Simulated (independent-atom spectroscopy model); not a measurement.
Model calculation of the refractive index n = 1 − δ + i β from Henke atomic scattering factors, independent atoms; the tables cover 30 eV to 30 keV.

The intended calculation: K₂PtC₂, density 4.157 g/cm³, photon energy 1486.7 eV.

Q: The run returned δ = 2.650e-01 and β = 5.147e-02. What was wrong with the input?

A: The density was typed in kg/m³, 1000 times too large, and δ and β scale with it. The sound input gives δ = 2.650e-04 and β = 5.147e-05. The typed input was:

```yaml
formula: K2PtC2
density: 4157   # g/cm3
photon_energy: 1486.7   # eV
```
